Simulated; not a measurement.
The system is TaP.

```xyz
2
Lattice="3.3203 0.0000 0.0000 -1.6602 2.8755 0.0000 0.0000 0.0000 3.3120" Properties=species:S:1:pos:R:3 pbc="T T T"
Ta    1.6602    0.9585    0.0000
P     0.0000    0.0000    1.6560
```

Measurements of this composition are mostly on another form, of space group No. 109.

| Item | Value |
| --- | --- |
| Program | unnamed code |
| Task | relaxation of cell and atoms |
| Functional | HSEsol |
| Potentials or basis | built-in PAW |
| Cutoff | 420 eV (not typed: the program's choice for these potentials) |
| k mesh | 5 × 5 × 4 |
| Occupations | fermi-dirac, width 0.05 eV |
| Spin | no spin polarisation |

At the start: volume 15.81 Å³/atom.

Question: Where does the relaxation end?

Answer: It ends after 5 steps and the volume is 15.43 Å³/atom (-2.4 %); space group P-6m2 (No. 187, to 0.05 Å).

The path:
| step | energy change (eV) | largest force (eV/Å) | volume (Å³) |
| --- | --- | --- | --- |
| 1 | 0.0000 | 0.0000 | 31.62 |
| 2 | -0.0068 | 0.0000 | 30.31 |
| 3 | -0.0142 | 0.0000 | 30.91 |
| 4 | -0.0143 | 0.0000 | 30.87 |
| 5 | -0.0141 | 0.0000 | 30.87 |

Final structure:
```cif
data_structure
_symmetry_space_group_name_H-M 'P 1'
_symmetry_Int_Tables_number 1
_cell_length_a 3.2986
_cell_length_b 3.2986
_cell_length_c 3.2757
_cell_angle_alpha 90.000
_cell_angle_beta 90.000
_cell_angle_gamma 120.000
_cell_volume 30.87
loop_
_atom_site_label
_atom_site_type_symbol
_atom_site_fract_x
_atom_site_fract_y
_atom_site_fract_z
_atom_site_occupancy
Ta1 Ta 0.66667 0.33333 0.00000 1
P1 P 0.00000 0.00000 0.50000 1
```

Caveat: the k mesh is coarse (spacing up to 0.47 Å⁻¹), so the values aren't converged, least of all with exact exchange; the plane-wave basis is chosen anew once the cell has moved, so the energies of steps on either side of that aren't comparable; the PAW data sets come from PBE, with cores solved anew for the run's functional, which leaves a small shift of forces and pressure.

Run time: a run of the HSEsol cell relaxation behind this (2 atoms in its input) took 39 s of wall time on 2 threads of Arm Neoverse V2, with a peak memory of 0.68 GiB. Command: `dft run input.yaml --threads 2 --pin off --max-ram 5632MiB --backend cpu --events-out ev --progress --plain --runs-dir out`. The host was shared, and the program was a development build.
